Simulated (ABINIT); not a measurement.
Crystal: CuPd (Skaergaardite).

```
Pd Cu
1.0
     2.98800    0.00000    0.00000
     0.00000    2.98800    0.00000
     0.00000    0.00000    2.98800
Pd Cu
1 1
Direct
  0.50000 0.50000 0.50000
  0.00000 0.00000 0.00000
```

| Item | Value |
| --- | --- |
| Program | ABINIT 10.8.3 (patched build) |
| Task | single point |
| Functional | PBE |
| Potentials or basis | JTH PAW PBE v2.0 |
| Cutoff | 707 eV |
| k mesh | 9 × 9 × 9 |
| Occupations | fermi-dirac, width 0.05 eV |
| Spin | no spin polarisation |

On this cell: pressure 4.2 GPa; largest force zero by symmetry; band gap on the k mesh none (metal or under the smearing width).

The same run follows on a disturbed copy (atoms moved at random, drawn with an rms of 0.05 Å):

```
Pd Cu
1.0
     2.98800    0.00000    0.00000
     0.00000    2.98800    0.00000
     0.00000    0.00000    2.98800
Pd Cu
1 1
Direct
  0.49951 0.48933 0.50695
  0.98603 0.98765 0.99459
```

Q: What does the disturbed cell give?

A: The energy (extrapolated to zero smearing) moves by +5.6 meV/atom; pressure 4.4 GPa; largest force 0.379 eV/Å; band gap on the k mesh none (metal or under the smearing width).

Forces on the atoms (eV/Å):
```
Pd  -0.279 -0.039 -0.254
Cu   0.279  0.039  0.254
```

Stress tensor (GPa, compression positive):
```
4.27 0.03 0.22
0.03 4.43 0.06
0.22 0.06 4.42
```

Of two timed runs behind this (PBE single point; inputs of 2 atoms), the shorter took 63 s of wall time and the longer 10 min, on one thread of Arm Neoverse V1. Launch command: `abinit run.abi > log 2>&1`. The hosts were shared with other jobs, which can slow a run.
